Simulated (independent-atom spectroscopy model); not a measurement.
**Ion backscattering of NaNbN₂**

Material: NaNbN₂, density 4.946 g/cm³ (from a DFT-relaxed cell). Calculated for a thin film: kinematic factor at the mean atomic weight, Rutherford cross section in the laboratory frame with L'Ecuyer screening, area = atoms × cross section. Energy loss, isotope splitting and nuclear resonances are left out, resolution is ideal, and atoms about as light as the ion give no peak.

Conditions: 1 MeV ⁴He ions, scattering angle 160°.

| energy (keV) | assignment | relative intensity | kinematic factor | cross section (b/sr) |
| --- | --- | --- | --- | --- |
| 319 | N | 5.0 | 0.3194 | 0.230 |
| 505 | Na | 6.9 | 0.5053 | 0.628 |
| 846 | Nb | 100.0 | 0.8460 | 9.10 |

**Question.** How do the shares of the listed intensity compare with the atomic fractions?

**Answer.** Nb: 89.3 % of the intensity, 25.0 % of the atoms; Na: 6.2 % of the intensity, 25.0 % of the atoms; N: 4.5 % of the intensity, 50.0 % of the atoms. The Rutherford cross section grows roughly as Z².
